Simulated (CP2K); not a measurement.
# Gd (Im-3m) in CP2K: equation of state, part 2 of 2

CP2K 2026.2.

## 6. Single point, PBE, collinear spin, ferromagnetic start, 34.54 Å³/atom (volume scaled by 1.04)

Contents of gd_eos.inp:

```
&GLOBAL
  PROJECT gd_eos
  RUN_TYPE ENERGY_FORCE
  PRINT_LEVEL LOW
&END GLOBAL
&FORCE_EVAL
  METHOD QS
  STRESS_TENSOR ANALYTICAL
  &DFT
    BASIS_SET_FILE_NAME BASIS_MOLOPT_UCL
    POTENTIAL_FILE_NAME GTH_POTENTIALS
    UKS T
    MULTIPLICITY 9
    WFN_RESTART_FILE_NAME previous-RESTART.kp
    &MGRID
      CUTOFF 450
      REL_CUTOFF 60
      NGRIDS 4
    &END MGRID
    &QS
      METHOD GPW
      EPS_DEFAULT 1.0E-10
    &END QS
    &KPOINTS
      SCHEME MONKHORST-PACK 9 9 9
      GAMMA_CENTERED T
      SYMMETRY T
      SYMMETRY_BACKEND SPGLIB
    &END KPOINTS
    &SCF
      SCF_GUESS RESTART
      EPS_SCF 1.0E-6
      MAX_SCF 150
      ADDED_MOS 13 21
      CHOLESKY OFF
      EPS_EIGVAL 1.0E-7
      &DIAGONALIZATION ON
        ALGORITHM STANDARD
      &END DIAGONALIZATION
      &MIXING ON
        METHOD BROYDEN_MIXING
        ALPHA 0.2
        BETA 1.5
        NBUFFER 10
      &END MIXING
      &SMEAR ON
        METHOD FERMI_DIRAC
        ELECTRONIC_TEMPERATURE [K] 580.226
      &END SMEAR
    &END SCF
    &XC
      &XC_FUNCTIONAL PBE
      &END XC_FUNCTIONAL
    &END XC
    &PRINT
      &KPOINTS ON
      &END KPOINTS
      &MULLIKEN ON
      &END MULLIKEN
      &MO ON
        ENERGIES T
        OCCUPATION_NUMBERS T
        &EACH
          QS_SCF 0
        &END EACH
        ADD_LAST NUMERIC
      &END MO
    &END PRINT
  &END DFT
  &SUBSYS
    &CELL
      A 3.5535582162 0.0000000000 0.0000000000
      B -1.1845194054 3.3503268161 0.0000000000
      C -1.1845194054 -1.6751634081 2.9014681337
      PERIODIC XYZ
    &END CELL
    &COORD
      SCALED
      Gd  0.0000000000 0.0000000000 0.0000000000
    &END COORD
    &KIND Gd
      BASIS_SET DZVP-MOLOPT-SR-GTH-q18
      POTENTIAL GTH-PBE-q18
      MAGNETIZATION 7.0
    &END KIND
    &PRINT
      &ATOMIC_COORDINATES ON
      &END ATOMIC_COORDINATES
      &CELL ON
      &END CELL
    &END PRINT
  &END SUBSYS
  &PRINT
    &FORCES ON
    &END FORCES
    &STRESS_TENSOR ON
    &END STRESS_TENSOR
  &END PRINT
&END FORCE_EVAL
```

Potentials or basis: GTH_POTENTIALS Gd GTH-PBE-q18; DZVP-MOLOPT-SR-GTH basis.

Launch:

```
$ OMP_NUM_THREADS=4 cp2k.psmp -i gd_eos.inp -o gd_eos.out
```

gd_eos.out:

```text

 CP2K| version string:                                       CP2K version 2026.2
 CP2K| Input file name                                                gd_eos.inp

 GLOBAL| Force Environment number                                              1
 GLOBAL| Basis set file name                                    BASIS_MOLOPT_UCL
 GLOBAL| Potential file name                                      GTH_POTENTIALS
 GLOBAL| MM Potential file name                                     MM_POTENTIAL
 GLOBAL| Coordinate file name                                      __STD_INPUT__
 GLOBAL| Method name                                                        CP2K
 GLOBAL| Project name                                                     gd_eos
 GLOBAL| Run type                                                   ENERGY_FORCE
 GLOBAL| FFT library                                                       FFTW3
[... 5 lines left out ...]
 GLOBAL| Global print level                                                  LOW
 GLOBAL| Total number of message passing processes                             1
 GLOBAL| Number of threads for this process                                    4
 GLOBAL| CPU model name                                                  UNKNOWN

 CELL| Volume [angstrom^3]:                                            34.543665
 CELL| Vector a [angstrom]:       3.554     0.000     0.000   |a| =     3.553558
 CELL| Vector b [angstrom]:      -1.185     3.350     0.000   |b| =     3.553558
 CELL| Vector c [angstrom]:      -1.185    -1.675     2.901   |c| =     3.553558
 CELL| Angle (b,c), alpha [degree]:                                   109.471221
 CELL| Angle (a,c), beta  [degree]:                                   109.471221
 CELL| Angle (a,b), gamma [degree]:                                   109.471221
 CELL| Numerically orthorhombic:                                              NO
 CELL| Periodicity                                                           XYZ

 CELL_REF| Volume [angstrom^3]:                                        34.543665
 CELL_REF| Vector a [angstrom     3.554     0.000     0.000   |a| =     3.553558
 CELL_REF| Vector b [angstrom    -1.185     3.350     0.000   |b| =     3.553558
 CELL_REF| Vector c [angstrom    -1.185    -1.675     2.901   |c| =     3.553558
 CELL_REF| Angle (b,c), alpha [degree]:                               109.471221
 CELL_REF| Angle (a,c), beta  [degree]:                               109.471221
 CELL_REF| Angle (a,b), gamma [degree]:                               109.471221
 CELL_REF| Numerically orthorhombic:                                          NO
 CELL_REF| Periodicity                                                       XYZ

[... 8 lines left out ...]
 TOTAL NUMBERS AND MAXIMUM NUMBERS

  Total number of            - Atomic kinds:                                   1
                             - Atoms:                                          1
                             - Shell sets:                                     1
                             - Shells:                                        10
                             - Primitive Cartesian functions:                  7
                             - Cartesian basis functions:                     56
                             - Spherical basis functions:                     42

  Maximum angular momentum of- Orbital basis functions:                        4
                             - Local part of the GTH pseudopotential:          2
                             - Non-local part of the GTH pseudopotential:      3

 MODULE QUICKSTEP: ATOMIC COORDINATES IN ANGSTROM

   Atom Kind Element         X             Y             Z       Z(eff)     Mass
      1    1 Gd   64      0.000000      0.000000      0.000000  18.0000 157.2500

 SCF PARAMETERS         Density guess:                                   RESTART
                        --------------------------------------------------------
                        max_scf:                                             150
                        max_scf_history:                                       0
[... 67 lines left out ...]
 BRILLOUIN|    35           0.00137        0.00000        0.00000        0.00000
 *******************************************************************************

 Extrapolation method: initial_guess

 Spin 1

 Number of electrons:                                                         13
 Number of occupied orbitals:                                                 13
 Number of molecular orbitals:                                                26

 Spin 2

 Number of electrons:                                                          5
 Number of occupied orbitals:                                                  5
 Number of molecular orbitals:                                                26

 Number of orbital functions:                                                 42
 Number of independent orbital functions:                                     42

 SCF WAVEFUNCTION OPTIMIZATION

  Step     Update method      Time    Convergence         Total energy    Change
  ------------------------------------------------------------------------------
     1 NoMix/Diag. 0.20E+00   11.5     0.00500744      -107.9629238996 -1.08E+02
     2 Broy./Diag. 0.20E+00   10.5     0.00017293      -108.0006026518 -3.77E-02
     3 Broy./Diag. 0.20E+00   10.6     0.00105933      -107.9841893116  1.64E-02
     4 Broy./Diag. 0.20E+00   10.5     0.00029395      -107.9631171292  2.11E-02
     5 Broy./Diag. 0.20E+00   10.4     0.00028668      -107.9616417238  1.48E-03
     6 Broy./Diag. 0.20E+00   10.4     0.00005243      -107.9614029061  2.39E-04
     7 Broy./Diag. 0.20E+00   10.4     0.00005069      -107.9619226131 -5.20E-04
     8 Broy./Diag. 0.20E+00   10.5     0.00002239      -107.9619693184 -4.67E-05
     9 Broy./Diag. 0.20E+00   10.4     0.00000590      -107.9619194752  4.98E-05
    10 Broy./Diag. 0.20E+00   10.4     0.00000443      -107.9619490426 -2.96E-05
    11 Broy./Diag. 0.20E+00   10.5     0.00000211      -107.9619663437 -1.73E-05
    12 Broy./Diag. 0.20E+00   10.6     0.00000211      -107.9619731048 -6.76E-06
    13 Broy./Diag. 0.20E+00   10.7     0.00000108      -107.9619747721 -1.67E-06
    14 Broy./Diag. 0.20E+00   10.7     0.00000019      -107.9619743972  3.75E-07

  *** SCF run converged in    14 steps ***

  Electronic density on regular grids:        -17.9999999542        0.0000000458
  Core density on regular grids:               17.9999999988       -0.0000000012
  Total charge density on r-space grids:        0.0000000446
  Total charge density g-space grids:           0.0000000446

  Overlap energy of the core charge distribution:               0.00000000000000
  Self energy of the core charge distribution:               -175.33920035016254
  Core Hamiltonian energy:                                     56.21929476885080
  Hartree energy:                                              23.52134288070384
  Exchange-correlation energy:                                -12.36280663060344
  Electronic entropic energy:                                  -0.00060506718584
  Fermi energy:                                                 0.29694292913162

  Total energy:                                              -107.96197439721760
  Total energy (extrapolated to T->0):                       -107.96167186362469

 MO| ALPHA EIGENVALUES AND OCCUPATION NUMBERS FOR K POINT 1
 MO|
 MO|  Index      Eigenvalue [a.u.]        Eigenvalue [eV]             Occupation
 MO|      1              -1.391497             -37.864557               1.000000
 MO|      2              -0.560253             -15.245267               1.000000
 MO|      3              -0.560253             -15.245249               1.000000
 MO|      4              -0.557181             -15.161662               1.000000
 MO|      5               0.029684               0.807748               1.000000
 MO|      6               0.031885               0.867636               1.000000
[... 434 lines left out ...]
 MO|     25               1.255851              34.173445               0.000000
 MO|     26               1.295215              35.244583               0.000000
 MO| Sum:                                                               4.999830
 MO| E(Fermi):            0.296943 a.u.          8.080228 eV

 [... the levels of further k-points ...]

  Integrated spin density:                                          7.9328848600
  Integrated absolute spin density:                                 7.9328859715

 !-----------------------------------------------------------------------------!
                     Mulliken Population Analysis

 #  Atom  Element  Kind  Atomic population (alpha,beta) Net charge  Spin moment
       1     Gd       1        12.966442     5.033558    -0.000000     7.932885
 # Total charge and spin       12.966442     5.033558    -0.000000     7.932885

 !-----------------------------------------------------------------------------!

 ENERGY| Total FORCE_EVAL ( QS ) energy [hartree]           -107.961974871211993

 FORCES| Atomic forces [hartree/bohr]
 FORCES|   Atom     x               y               z               |f|
 FORCES|      1 -5.43498325E-15  5.54047250E-15 -2.20204981E-14   2.33481951E-14
 FORCES| Sum    -5.43498325E-15  5.54047250E-15 -2.20204981E-14
 FORCES| Total atomic force                                       2.33481951E-14

 STRESS| Analytical stress tensor [bar]
 STRESS|                        x                   y                   z
 STRESS|      x       -1.06107571210E+04  -3.51813211233E+02  -6.08186962193E+02
 STRESS|      y       -3.51813211233E+02  -1.08577226777E+04  -8.71746498626E+02
 STRESS|      z       -6.08186962193E+02  -8.71746498626E+02  -1.18663133112E+04
 STRESS| 1/3 Trace                                            -1.11115977033E+04
 STRESS| Determinant                                          -1.35392662541E+12

 STRESS| Eigenvectors and eigenvalues of the analytical stress tensor [bar]
 STRESS|                        1                   2                   3
 STRESS| Eigenvalues  -1.26153826907E+04  -1.03645674417E+04  -1.03548429774E+04
 STRESS|      x           0.330766771988      0.940192127259     -0.081437745481
 STRESS|      y           0.471619782423     -0.089937656750      0.877203510439
 STRESS|      z           0.817415514519     -0.328557425329     -0.473161594897
```

Wall time 3 min (4 threads of Arm Neoverse V1, shared host); peak memory 0.52 GiB.

What came out:

```yaml
Free_energy: -2937.7947 eV
Pressure: -1.1 GPa
Net_moment: 7.93 μB per cell
Absolute_moment: 7.93 μB per cell
Site_moments: Gd +7.93 μB
```

Caveat: spin-orbit coupling is left out, which moves the levels of the heavy elements; the basis of atomic orbitals isn't converged, which shifts pressures, moduli and gaps.

## 7. Single point, PBE, collinear spin, ferromagnetic start, 31.22 Å³/atom (volume scaled by 0.94)

gd_eos.inp, as its differences from that of step 6:

```diff
@@ -71,5 +71,5 @@
     &CELL
-      A 3.5535582162 0.0000000000 0.0000000000
-      B -1.1845194054 3.3503268161 0.0000000000
-      C -1.1845194054 -1.6751634081 2.9014681337
+      A 3.4358031441 0.0000000000 0.0000000000
+      B -1.1452677147 3.2393062694 0.0000000000
+      C -1.1452677147 -1.6196531347 2.8053215199
       PERIODIC XYZ
```

Launch:

```
$ OMP_NUM_THREADS=4 cp2k.psmp -i gd_eos.inp -o gd_eos.out
```

Run time: 3.8 min. Hardware: 4 threads of Arm Neoverse V1, shared host; peak memory 0.55 GiB.

The run converged. Its results:

* Free energy: -2937.7799 eV
* Pressure: 2.8 GPa
* Net moment: 7.89 μB per cell
* Absolute moment: 7.89 μB per cell
* Site moments: Gd +7.89 μB

Caveat: spin-orbit coupling is left out, which moves the levels of the heavy elements; the basis of atomic orbitals isn't converged, which shifts pressures, moduli and gaps.

## 8. Single point, PBE, collinear spin, ferromagnetic start, 35.21 Å³/atom (volume scaled by 1.06)

gd_eos.inp, as its differences from that of step 7:

```diff
@@ -71,5 +71,5 @@
     &CELL
-      A 3.4358031441 0.0000000000 0.0000000000
-      B -1.1452677147 3.2393062694 0.0000000000
-      C -1.1452677147 -1.6196531347 2.8053215199
+      A 3.5761929553 0.0000000000 0.0000000000
+      B -1.1920643184 3.3716670527 0.0000000000
+      C -1.1920643184 -1.6858335264 2.9199493207
       PERIODIC XYZ
```

Launch:

```
$ OMP_NUM_THREADS=4 cp2k.psmp -i gd_eos.inp -o gd_eos.out
```

It took 2.8 min on 4 threads of Arm Neoverse V1, shared host; peak memory 0.51 GiB.

It converged, with:

```
Free energy     : -2937.7889 eV
Pressure        : -1.7 GPa
Net moment      : 7.95 μB per cell
Absolute moment : 7.95 μB per cell
Site moments    : Gd +7.95 μB
```

Caveat: spin-orbit coupling is left out, which moves the levels of the heavy elements; the basis of atomic orbitals isn't converged, which shifts pressures, moduli and gaps.

## 9. Equation of state, PBE, collinear spin, ferromagnetic start

Potentials or basis: GTH_POTENTIALS Gd GTH-PBE-q18; DZVP-MOLOPT-SR-GTH basis.

This step only gathers the single runs of the series.

Results:

```yaml
Equilibrium_volume: 33.45 Å³/atom
Bulk_modulus: 37 GPa
Pressure_derivative_of_the_bulk_modulus: 3.5
```

Energy against volume, from the lowest point:
```tsv
volume (Å³/atom)	energy (meV/atom)
31.222	18.60
31.886	8.79
32.551	2.69
33.215	0.00
33.879	0.43
34.544	3.71
35.208	9.56
```

Caveat: spin-orbit coupling is left out, which moves the levels of the heavy elements; the basis of atomic orbitals isn't converged, which shifts pressures, moduli and gaps. Zero-point motion and thermal expansion aren't in these numbers.
